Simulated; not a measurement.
An 8-atom cell of SnGeN2 (Ima2) from a materials database, relaxed with r2SCAN. It is orthorhombic, Ima2 (No. 46); conventional cell a = 5.660 Å, b = 7.729 Å, c = 5.089 Å, 13.91 Å³ an atom. Sn is surrounded by 3 N at 2.25–2.27 Å; Ge is surrounded by 4 N at 1.83–1.91 Å; N is surrounded by 2 Ge at 1.83–1.87 Å and 1 Sn at 2.27 Å; N is surrounded by 2 Ge at 1.91 Å and 2 Sn at 2.25 Å.

```xyz
8
Lattice="-2.8298 3.8644 2.5445 2.8298 -3.8644 2.5445 2.8298 3.8644 -2.5445" Properties=species:S:1:pos:R:3 pbc="T T T"
Sn    1.4149    4.7767    1.0064
Sn    1.4149   -0.9123    3.5509
Ge    1.4149    1.0188    1.2867
Ge    1.4149    2.8456   -1.2578
N     1.4149    1.1242   -0.5360
N     1.4149    2.7402    2.0085
N     2.8298    0.0000    2.0597
N     0.0000    0.0000    2.0597
```

4 runs of the program on this cell differ in the functional (and in the settings that go with it). Levels are in eV from each run's valence top; v1 is the last filled band, c1 the first empty one.

Run A, mean stress -1.2 GPa (compression positive):

| point | v4 | v3 | v2 | v1 | c1 | c2 |
| --- | --- | --- | --- | --- | --- | --- |
| Γ | -2.86 | -2.63 | -1.92 | -1.15 | 1.59 | 2.20 |
| X | -2.62 | -2.42 | -2.02 | -0.81 | 2.16 | 3.93 |
| F₀ | -3.34 | -2.86 | -1.80 | -0.28 | 2.16 | 3.83 |

Run B, mean stress 0.0 GPa (compression positive):

| point | v4 | v3 | v2 | v1 | c1 | c2 |
| --- | --- | --- | --- | --- | --- | --- |
| Γ | -2.55 | -2.36 | -1.60 | -1.08 | 1.25 | 1.65 |
| X | -2.23 | -2.10 | -1.84 | -0.84 | 1.75 | 3.53 |
| F₀ | -2.96 | -2.50 | -1.63 | -0.29 | 1.78 | 3.37 |

Run C, mean stress +4.9 GPa (compression positive):

| point | v4 | v3 | v2 | v1 | c1 | c2 |
| --- | --- | --- | --- | --- | --- | --- |
| Γ | -2.37 | -2.19 | -1.43 | -1.06 | 1.12 | 1.35 |
| X | -2.03 | -1.92 | -1.68 | -0.86 | 1.58 | 3.22 |
| F₀ | -2.77 | -2.32 | -1.47 | -0.28 | 1.63 | 3.07 |

Run D, mean stress -1.2 GPa (compression positive):

| point | v4 | v3 | v2 | v1 | c1 | c2 |
| --- | --- | --- | --- | --- | --- | --- |
| Γ | -2.92 | -2.68 | -1.97 | -1.17 | 2.23 | 2.86 |
| X | -2.68 | -2.48 | -2.08 | -0.81 | 2.79 | 4.61 |
| F₀ | -3.41 | -2.93 | -1.85 | -0.28 | 2.80 | 4.51 |

Q: Match the runs to PBE, r2SCAN, HSE06, PBE0.

A: A is HSE06, B is r2SCAN, C is PBE, D is PBE0. In order of the gap: PBE 0.79, r2SCAN 0.96, HSE06 1.34, PBE0 1.97 eV. The stress vanishes for r2SCAN, which relaxed the cell.

(Simulation; spin polarisation is off.)

The runs are scalar-relativistic, without spin-orbit coupling.

The program warns that its thresholds are loose for a hybrid's stress.

The meshes of the hybrids are coarse, so their gaps aren't converged to the digits shown.

Wall times with 8 atoms in the input: PBE band structure, 14 s; r2SCAN single point, 15 s; PBE relaxation, 27 s; r2SCAN relaxation, 63 s; PBE0 single point, 2 min; HSE06 single point, 2 min. They ran on 4 threads of Arm Neoverse V2. Launch command: `dft run input.yaml --threads 4 --pin off --max-ram 5529MiB --backend cpu --events-out ev --progress --plain --runs-dir out`. This isn't a like-for-like benchmark. The hosts were shared, and the program was a development build.
